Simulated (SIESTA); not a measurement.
**In2Te3 under changes of volume**

One of the cells (38.702 Å³/atom); the others are scaled copies at fixed shape and fractional positions:

```
CELL_PARAMETERS angstrom
-2.23709 6.70678 3.22436
2.23709 -6.70678 3.22436
2.23709 6.70678 -3.22436
ATOMIC_POSITIONS crystal
Te 0.37098 0.02343 0.34755
Te 0.97318 0.97318 0.00000
Te 0.67588 0.02343 0.65245
In 0.07875 0.24005 0.83869
In 0.40136 0.24005 0.16131
```

The cell is a database's computed one.

```yaml
Program: SIESTA 5.4.2
Functional: LDA
Potentials_or_basis: PseudoDojo 0.4 standard (LDA files)
Basis: DZP (energy shift 0.003 Ry; two zetas on semicore shells)
Grid_cutoff: 500 Ry
Energy_shift: 0.003 Ry
k_mesh: 5 × 5 × 5
Occupations: fermi-dirac, width 0.05 eV
Spin: no spin polarisation
```

```csv
volume (Å³/atom),energy over the lowest point (meV/atom),pressure (GPa),largest force (eV/Å)
36.380,0.00,-0.7,0.353
37.154,5.23,-1.5,0.193
37.928,14.02,-2.2,0.048
38.702,25.96,-2.8,0.086
39.476,?,?,?
40.250,57.77,-3.8,0.315
41.024,76.99,-4.2,0.413
```

Task: What does the run at 39.476 Å³/atom give?

Result: Energy over the lowest point 40.66 meV/atom; pressure -3.3 GPa; largest force 0.206 eV/Å.

Worked out: A Birch-Murnaghan fit of order 3 (a polynomial in V^(-2/3)) to the other rows has its minimum at 35.79 Å³/atom, just outside them, with B0 = V·E''(V) = 43 GPa and B' = 5.0 at fixed shape and positions, which overstates the stiffness. It gives 40.66 meV/atom at 39.476 Å³/atom, against the run's 40.66, and -dE/dV = -3.3 GPa, against -3.3.

Energies are extrapolated to zero smearing.

Caveats: the basis of atomic orbitals isn't converged, which shifts pressures, moduli and gaps.

Timing: 7 timed runs behind this (LDA single point; inputs of 5 atoms) needed 73 to 82 s of wall time each (median 79 s), on one thread of Intel Xeon 6975P-C (Granite Rapids). Launch command of the longest: `siesta < In2Te3.fdf > In2Te3.out 2>&1`. The hosts were shared with other jobs, which can slow a run.
